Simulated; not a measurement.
# NaHO: computed properties

These are results of an electronic-structure code, DFT PBE+D3(BJ), scalar-relativistic, plane waves, PAW, not measurements.

Cutoff 420 eV; k points 8×8×4 on the computed 6-atom cell (Γ-centred); Gaussian smearing, width 0.02 eV; no spin polarisation.

The structure is relaxed at this level of theory with its symmetry kept. Whether it is the stable form of this composition wasn't checked.

Space group P2_1/m (No. 11). a = 3.370 Å, b = 3.437 Å, c = 5.331 Å, α = 90.00°, β = 103.03°, γ = 90.00°
```
atom site symmetry x y z
  Na    2e m  0.6877  0.7500  0.8069
   H    2e m  0.9969  0.7500  0.4191
   O    2e m  0.8063  0.7500  0.2528
```

```json
{
 "Space group": "P2_1/m (No. 11)",
 "Volume per atom": "10.03 Å³",
 "Kohn–Sham band gap": "3.39 eV",
 "Löwdin character of the top 1 eV of the valence band": "O 2p 97 %",
 "Löwdin character of the lowest 1 eV of the conduction band": "Na 3s 53 %, O 2s 21 %, O 2p 11 %, H 1s 11 %",
 "Bader charges (e)": "Na (2 in the cell) 0.86, H (2 in the cell) 0.49, O (2 in the cell) -1.34"
}
```

Cost: 1 run of about 1.2 core-minutes, on Intel Xeon Platinum 8488C (Sapphire Rapids) (shared hosts).